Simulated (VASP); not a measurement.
Here is a VASP 6.6.1 calculation.

Contents of POSCAR:

```
SiC
1.0
    0.0000000000      2.1790000000      2.1790000000
    2.1790000000      0.0000000000      2.1790000000
    2.1790000000      2.1790000000      0.0000000000
Si C
1 1
Direct
    0.0000000000      0.0000000000      0.0000000000
    0.7500000000      0.7500000000      0.7500000000
```

Contents of INCAR.step1:

```
SYSTEM = SiC
ALGO = Normal ; EDIFF = 1E-5
ENCUT = 520 ; GGA = PE
ISIF = 2 ; ISMEAR = 0
KPAR = 4 ; LASPH = .TRUE.
LCHARG = .FALSE. ; LREAL = .FALSE.
LWAVE = .TRUE. ; NELM = 100
PREC = Accurate ; SIGMA = 0.02
```

The input INCAR.step2:

```
SYSTEM = SiC
ALGO = Normal ; EDIFF = 1E-6
ENCUT = 520 ; GGA = PE
HFSCREEN = 0.2 ; ISIF = 2
ISMEAR = 0 ; ISTART = 1
KPAR = 4 ; LASPH = .TRUE.
LCHARG = .FALSE. ; LHFCALC = .TRUE.
LREAL = .FALSE. ; LWAVE = .FALSE.
NELM = 100 ; PREC = Accurate
PRECFOCK = Fast ; SIGMA = 0.02
```

Contents of KPOINTS:

```
k-points
0
G
  8 8 8
  0 0 0
```

KPOINTS_OPT

```
path GXWKGLUWLK,UX
10
line-mode
reciprocal
 0.0000000000  0.0000000000  0.0000000000  G
 0.5000000000  0.0000000000  0.5000000000  X

 0.5000000000  0.0000000000  0.5000000000  X
 0.5000000000  0.2500000000  0.7500000000  W

 0.5000000000  0.2500000000  0.7500000000  W
 0.3750000000  0.3750000000  0.7500000000  K

 0.3750000000  0.3750000000  0.7500000000  K
 0.0000000000  0.0000000000  0.0000000000  G

 0.0000000000  0.0000000000  0.0000000000  G
 0.5000000000  0.5000000000  0.5000000000  L

 0.5000000000  0.5000000000  0.5000000000  L
 0.6250000000  0.2500000000  0.6250000000  U

 0.6250000000  0.2500000000  0.6250000000  U
 0.5000000000  0.2500000000  0.7500000000  W

 0.5000000000  0.2500000000  0.7500000000  W
 0.5000000000  0.5000000000  0.5000000000  L

 0.5000000000  0.5000000000  0.5000000000  L
 0.3750000000  0.3750000000  0.7500000000  K

 0.6250000000  0.2500000000  0.6250000000  U
 0.5000000000  0.0000000000  0.5000000000  X
```

Potentials or basis: VASP PAW PBE potentials, release 64 (Si, C).

Launch:

```console
$ cat potpaw_PBE.64/Si/POTCAR potpaw_PBE.64/C/POTCAR > POTCAR
$ cp INCAR.step1 INCAR
$ mpirun -np 4 vasp_std > vasp.out
$ cp INCAR.step2 INCAR
$ mpirun -np 4 vasp_std > vasp.out
```

Task: Estimate the pressure.

Result: -1.8 GPa.

Task: What does it give for the band gap along the path?

Result: 2.25 eV, indirect (least direct gap 5.75 eV).

Levels at the corners of the path, in eV from the valence-band top:
| point | band 2 | band 3 | band 4 | band 5 | band 6 | band 7 |
| --- | --- | --- | --- | --- | --- | --- |
| Γ | 0.00 | 0.00 | 0.00 | 7.56 | 8.61 | 8.61 |
| X | -8.54 | -3.50 | -3.50 | 2.25 | 5.39 | 15.96 |
| X | -8.54 | -3.50 | -3.50 | 2.25 | 5.39 | 15.96 |
| W | -7.68 | -5.45 | -5.06 | 6.36 | 10.94 | 11.06 |
| W | -7.68 | -5.45 | -5.06 | 6.36 | 10.94 | 11.06 |
| K | -7.96 | -6.03 | -2.85 | 4.11 | 9.10 | 13.55 |
| K | -7.96 | -6.03 | -2.85 | 4.11 | 9.10 | 13.55 |
| Γ | 0.00 | 0.00 | 0.00 | 7.56 | 8.61 | 8.61 |
| Γ | 0.00 | 0.00 | 0.00 | 7.56 | 8.61 | 8.61 |
| L | -9.36 | -1.16 | -1.16 | 6.66 | 8.50 | 8.50 |
| L | -9.36 | -1.16 | -1.16 | 6.66 | 8.50 | 8.50 |
| U | -7.96 | -6.03 | -2.85 | 4.11 | 9.10 | 13.55 |
| U | -7.96 | -6.03 | -2.85 | 4.11 | 9.10 | 13.55 |
| W | -7.68 | -5.45 | -5.06 | 6.36 | 10.94 | 11.06 |
| W | -7.68 | -5.45 | -5.06 | 6.36 | 10.94 | 11.06 |
| L | -9.36 | -1.16 | -1.16 | 6.66 | 8.50 | 8.50 |
| L | -9.36 | -1.16 | -1.16 | 6.66 | 8.50 | 8.50 |
| K | -7.96 | -6.03 | -2.85 | 4.11 | 9.10 | 13.55 |
| U | -7.96 | -6.03 | -2.85 | 4.11 | 9.10 | 13.55 |
| X | -8.54 | -3.50 | -3.50 | 2.25 | 5.39 | 15.96 |

Caveat: the PAW data sets were made with another functional, which shifts forces and pressure a little.

**The experiment to reproduce.**

From “Insight into the structural, elastic and electronic properties of a new orthorhombic 6O-SiC polytype”, 2020, pmc:7200658, for a bulk crystal of SiC: band gap 2.4 eV (indirect).

A measured gap of SiC is 2.4 eV (indirect; quoted in “Insight into the structural, elastic and electronic properties of a new orthorhombic 6O-SiC polytype”, 2020, pmc:7200658); the calculated 2.25 eV misses it by -0.15 eV. The value is that of HSE06, without temperature or zero-point motion.

Cost: the HSE06 band structure behind this (2 atoms in its input) needed 5.6 min of wall time on 4 MPI ranks of AMD EPYC 9R45 (Zen 5). The host was shared with other jobs.
